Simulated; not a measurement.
**Germanium, diamond under r²SCAN: testing the cold (Marzari-Vanderbilt) smearing**

A convergence test of the cold (Marzari-Vanderbilt) smearing width. The geometry was relaxed under r²SCAN beforehand and stays fixed; 7 values are run, from 0.01 to 1.0 eV. Wanted are the values from which on the energy stays within 10 and 1 meV/atom, and the pressure within 0.5 GPa, of the narrowest run. Within the series other settings stay. Spin polarisation is left out.

Method: DFT r²SCAN, plane waves with PAW, scalar-relativistic.

1 further run of the same task is left out (set aside as unsound or not needed).

## 1. The system as given

Symmetry: Fd-3m, No. 227, cubic system. Conventional cell: a = 5.672 Å, b = 5.672 Å, c = 5.672 Å, α = 90.00°, β = 90.00°, γ = 90.00°. Ge (site symmetry -43m) has 4 Ge at 2.46 Å as nearest neighbours.

Structure file:

```cif
data_structure
_symmetry_space_group_name_H-M 'P 1'
_symmetry_Int_Tables_number 1
_cell_length_a 4.0107
_cell_length_b 4.0107
_cell_length_c 4.0107
_cell_angle_alpha 60.000
_cell_angle_beta 60.000
_cell_angle_gamma 60.000
_cell_volume 45.62
loop_
_atom_site_label
_atom_site_type_symbol
_atom_site_fract_x
_atom_site_fract_y
_atom_site_fract_z
_atom_site_occupancy
Ge1 Ge 0.50000 0.50000 0.50000 1
Ge2 Ge 0.75000 0.75000 0.75000 1
```

## 2. With a width of 0.01 eV

The run at 0.01 eV.

Input file input.yaml:

```yaml
crystal:
  lattice:
    - [0.0, 2.8360149687, 2.8360149687]
    - [2.8360149687, 0.0, 2.8360149687]
    - [2.8360149687, 2.8360149687, 0.0]
  atoms:
    - { symbol: Ge, position: [0.5, 0.5, 0.5] }
    - { symbol: Ge, position: [0.75, 0.75, 0.75] }
hamiltonian:
  xc: r2scan
  pseudopotentials:
    kind: paw
    paw:
      Ge: "pseudopotentials/Ge.paw"
basis:
  ecutwfc: 500
  fft_grid_basis: typed
kpoints:
  mp_grid: { grid: [10, 10, 10], shift: [0, 0, 0] }
magnetization:
  spin_polarized: false
scf:
  occupations: { method: cold, width: 0.01 }
  lower_state_search: "off"
output:
  stress: true
```

Launch:

```sh
$ dft run input.yaml --threads 2 --pin off --max-ram 5120MiB --backend cpu --events-out ev --progress --plain --runs-dir out
```

## 3. With a width of 0.03 eV

The run at 0.03 eV.

input.yaml, as its differences from that of step 2:

```diff
@@ -22,3 +22,3 @@
 scf:
-  occupations: { method: cold, width: 0.01 }
+  occupations: { method: cold, width: 0.03 }
   lower_state_search: "off"
```

## 4. With a width of 0.1 eV

The run at 0.1 eV.

input.yaml, as its differences from that of step 3:

```diff
@@ -22,3 +22,3 @@
 scf:
-  occupations: { method: cold, width: 0.03 }
+  occupations: { method: cold, width: 0.1 }
   lower_state_search: "off"
```

## 5. With a width of 0.2 eV

The run at 0.2 eV.

input.yaml, as its differences from that of step 4:

```diff
@@ -22,3 +22,3 @@
 scf:
-  occupations: { method: cold, width: 0.1 }
+  occupations: { method: cold, width: 0.2 }
   lower_state_search: "off"
```

## 6. With a width of 0.3 eV

The run at 0.3 eV.

input.yaml, as its differences from that of step 5:

```diff
@@ -22,3 +22,3 @@
 scf:
-  occupations: { method: cold, width: 0.2 }
+  occupations: { method: cold, width: 0.3 }
   lower_state_search: "off"
```

## 7. With a width of 0.6 eV

The run at 0.6 eV.

input.yaml, as its differences from that of step 6:

```diff
@@ -22,3 +22,3 @@
 scf:
-  occupations: { method: cold, width: 0.3 }
+  occupations: { method: cold, width: 0.6 }
   lower_state_search: "off"
```

## 8. With a width of 1.0 eV

The run at 1.0 eV.

input.yaml, as its differences from that of step 7:

```diff
@@ -22,3 +22,3 @@
 scf:
-  occupations: { method: cold, width: 0.6 }
+  occupations: { method: cold, width: 1.0 }
   lower_state_search: "off"
```

(Steps that only read results are left out.)

What does the calculation give?

As calculated:

```
                                    quantity         value
E(σ → 0) stays within 10 meV/atom of 0.01 eV  up to 1.0 eV
            E(σ → 0) stays within 1 meV/atom  up to 0.3 eV
               pressure stays within 0.5 GPa  up to 1.0 eV
                         pressure at 0.01 eV      0.10 GPa
```

In words: At 1.0 eV the energy differs by -3.3 meV/atom and the pressure by -0.5 GPa. Over the range F shifts by +28.9 meV/atom, while E(σ → 0) shifts by -3.3. While the width stays far under the gap, it changes nothing.

**Sources of the measured values.**

The values are for bulk germanium in the cubic diamond structure (Fd-3m); all but the Raman line are taken from reference works and serve as general guides rather than fine tests. The room-temperature lattice constant is 0.5658 nm [5] and the density at 298 K is 5.3234 g/cm³ [6]; the two agree to within 0.1%. At room temperature the linear thermal expansion coefficient is 5.8 × 10⁻⁶ /K and the specific heat is 0.31 J/(g K) [7]. The room-temperature elastic constants are C11 = 1.289, C12 = 0.483 and C44 = 0.671, in units of 10¹² dyn/cm² [3]. Coherent inelastic neutron scattering at room temperature puts the zone-centre optical phonon at 9.02 ± 0.02 THz [1]. Micro-Raman scattering with 488 nm excitation gives 301 cm⁻¹ for the same mode in a bulk reference sample [8], which agrees within the neutron uncertainty. At X the neutron frequencies are 2.38 ± 0.02 THz (TA), 7.14 ± 0.02 THz (the degenerate LA/LO mode) and 8.17 ± 0.03 THz (TO) [1]. At L they are 1.87 ± 0.02 THz (TA), 6.63 ± 0.04 THz (LA), 7.27 ± 0.02 THz (the optical mode of L1 symmetry) and 8.55 ± 0.03 THz (TO) [1].

The fundamental gap is indirect, from Γ8 to L6, and magnetotransmission at 1.5 K gives 0.744 ± 0.001 eV [4]. The 1S indirect exciton, measured at 2.1 and 5.1 K, lies at 0.74046 ± 0.00003 eV [4], lower by the exciton binding energy of roughly 4 meV, so it is not itself the band gap. The direct gap at Γ, from magnetoabsorption, is 0.898 ± 0.001 eV at 1.5 K and 0.805 ± 0.001 eV at 293 K [4], a fall of 0.093 eV on warming. Electroreflectance at 10 K gives a valence-band spin-orbit splitting of 0.297 eV [4]. A static calculation without spin-orbit coupling misses the rise of the valence-band top by a third of this splitting, about 0.1 eV, as well as the zero-point lowering of the gaps, and both omissions make its gaps larger. The pressure coefficients are 5 × 10⁻⁶ eV cm²/kgf for the indirect gap and 12 × 10⁻⁶ eV cm²/kgf for the direct gap [9], or about 0.05 and 0.12 eV/GPa. The static dielectric constant at room temperature is 16.0 [7].

Cyclotron and magnetophonon resonance over 30–100 K give electron masses at the L minimum of 0.0807 ± 0.0008 m0 (transverse) and 1.57 ± 0.03 m0 (longitudinal) [2]. At 30 K the electron mass at Γ is 0.0380 ± 0.0005 m0 from piezomagnetoreflectance, and the split-off hole mass is 0.095 ± 0.007 m0 from piezomagnetoabsorption [2]. Cyclotron resonance at 4 K, with the field along [100], [110] and [111] in turn, gives heavy-hole masses of 0.284 ± 0.001, 0.352 ± 0.004 and 0.376 ± 0.001 m0, and light-hole masses of 0.0438 ± 0.0003, 0.0430 ± 0.0003 and 0.0426 ± 0.0002 m0 [2]. These hole masses describe orbits around the field direction, not the band curvature along it.

Sources

[1] a printed reference work, on heat capacities and phonon frequencies of group IV semiconductors
[2] a printed reference work, on effective masses and transport in group IV semiconductors
[3] a printed reference work, on silicon and semiconductor properties for mechanical sensors
[4] a printed reference work, on band gaps and excitons of Group IV semiconductors
[5] a printed reference work, on introduction to compound semiconductors and their properties
[6] a printed reference work, on unit conversions and silicon and germanium properties
[7] a printed reference work, on semiconductor property tables for germanium, silicon, gallium arsenide
[8] "Defect-free high Sn-content GeSn on insulator grown by rapid melting growth" (2016, doi:10.1038/srep38386)
[9] a printed reference work, on pressure dependence of semiconductor energy gaps

Timing: 8 timed runs behind this (inputs of 2 atoms) needed 1.4 to 1.9 s of wall time each (median 1.6 s), on 2 threads of Intel Xeon 6975P-C (Granite Rapids). The hosts were shared, and the program was a development build.
